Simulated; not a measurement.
Cr$_{2}$B (I4/mcm)

Computed with an electronic-structure code, DFT PBE, scalar-relativistic, plane waves, PAW.

Cutoff 420 eV; k points 10×10×10 on the computed 6-atom cell (Γ-centred); Gaussian smearing, width 0.10 eV; no spin polarisation.

The structure is relaxed at this level of theory with its symmetry kept. Whether it is the stable form of this composition wasn't checked.

The structure is tetragonal, space group I4/mcm (No. 140). Conventional cell: a = 5.135 Å, b = 5.135 Å, c = 4.275 Å, α = 90.00°, β = 90.00°, γ = 90.00°. Cr (site symmetry m2m) is surrounded by 4 B at 2.19 Å and 3 Cr at 2.41 to 2.46 Å. B (site symmetry 422) is surrounded by 2 B at 2.14 Å and 8 Cr at 2.19 Å.

* Volume per atom: 63.4 bohr³
* Formation energy from the elements' standard states (uncorrected): -0.378 eV/atom
* Kohn–Sham band gap: none (metal)
* Density of states at the Fermi level: 4.60 states/eV per cell
* Löwdin character within 0.5 eV of the Fermi level: Cr 3d 93 %
* Bulk modulus: 292 GPa
* Its pressure derivative: 4.2
* Bader charges (e): Cr (4 in the cell) 0.51, B (2 in the cell) -1.02

A ferromagnetic start lost its moments in a first run, so spin was left out; other magnetic orders weren't tried.

Cost: 9 runs of about 9.8 core-minutes in all, on Arm Neoverse V1 (shared hosts).